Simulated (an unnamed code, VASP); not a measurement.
**One calculation of CsI, two programs**

Contents of POSCAR:

```
CsI
1.0
    4.5667000000      0.0000000000      0.0000000000
    0.0000000000      4.5667000000      0.0000000000
    0.0000000000      0.0000000000      4.5667000000
Cs I
1 1
Cartesian
    0.0000000000      0.0000000000      0.0000000000
    2.2833500000      2.2833500000      2.2833500000
```

INCAR.step1

```
ALGO = Normal
EDIFF = 1E-5
ENCUT = 500
GGA = PE
ISIF = 2
ISMEAR = 0
LASPH = True
LCHARG = False
LREAL = False
LWAVE = True
NELM = 100
PREC = Accurate
SIGMA = 0.01
```

The input INCAR.step2:

```
AEXX = 0.1
ALGO = Normal
EDIFF = 1E-8
ENCUT = 500
ISIF = 2
ISMEAR = 0
ISTART = 1
IVDW = 12
LASPH = True
LCHARG = False
LEFG = True
LHFCALC = True
LMIXTAU = True
LREAL = False
LWAVE = False
METAGGA = R2SCAN
NELM = 100
PREC = Accurate
PRECFOCK = Fast
SIGMA = 0.01
VDW_A1 = 0.4709
VDW_A2 = 5.9157
VDW_S6 = 1.0
VDW_S8 = 1.1236
```

KPOINTS

```
k-points
0
Gamma
  4 4 4
```

File input.yaml:

```yaml
crystal:
  lattice:
    - [4.5667, 0.0, 0.0]
    - [0.0, 4.5667, 0.0]
    - [0.0, 0.0, 4.5667]
  atoms:
    - { symbol: Cs, position: [0.0, 0.0, 0.0] }
    - { symbol: I, position: [0.5, 0.5, 0.5] }
hamiltonian:
  xc: r2scanh
  pseudopotentials: { kind: paw }
  dispersion: d3bj
kpoints:
  mp_grid: { grid: [4, 4, 4] }
scf:
  occupations: { method: gaussian, width: 0.01 }
output:
  forces: true
  stress: true
  eigenvalues: true
  efg: {}
  write_density: true
  write_potential: true
  elf: true
  volumetric_format: npy
```

Alike in both runs: task electric field gradients; functional r2SCANh; dispersion D3(BJ); k mesh 4 × 4 × 4; occupations gaussian, width 0.01 eV; no spin polarisation.

|  | VASP | unnamed code |
| --- | --- | --- |
| version | VASP 6.6.1 | unnamed code |
| potentials or method | VASP PAW PBE potentials, release 64 (Cs_sv, I) | unnamed-code PAW |
| plane-wave cutoff (eV) | 500 | 500 |
| valence electrons in the cell | 16 | 26 |

VASP gave:

| Quantity | Value |
| --- | --- |
| gap on the k mesh at the Fermi level (eV) | 5.14 |
| least direct gap on the mesh (eV) | 5.23 |
| pressure (GPa) | -0.1 |
| dispersion energy (meV/atom) | -139.9 |
| Vzz of the field gradient on the site that differs most (V/Å²) | 0.0 |

Question: What did the unnamed code give for the same quantities?

Answer: gap on the k mesh at the Fermi level (eV): 5.16; least direct gap on the mesh (eV): 5.25; pressure (GPa): -0.2; dispersion energy (meV/atom): -140.0; Vzz of the field gradient on the site that differs most (V/Å²): 0.0.

With one functional, cell and mesh, what is left measures potentials, basis and numerics. The two sets of potentials don't hold the same shells in valence.

Caveats: spin-orbit coupling is left out, which moves the levels of the heavy elements; the PAW data sets were made with another functional, which shifts forces and pressure a little (VASP); the PAW data sets come from PBE, with cores solved anew for the run's functional, which leaves a small shift of forces and pressure (unnamed code); the dispersion damping was fitted for another functional or another form of the correction (unnamed code); the thresholds are loose for stress (unnamed code). A k mesh can miss the band edges.

Run times:

- unnamed code: 81 s of wall time on 2 threads of an Intel Xeon at 2.5 GHz (Skylake/Cascade Lake), started by `dft run input.yaml --threads 2 --pin off --max-ram 5632MiB --backend cpu --events-out ev --progress --plain --runs-dir out`.

Each time is that of a single run on a host shared with other jobs, which can slow it. A time includes anything else that the run computed. The unnamed code was a development build.
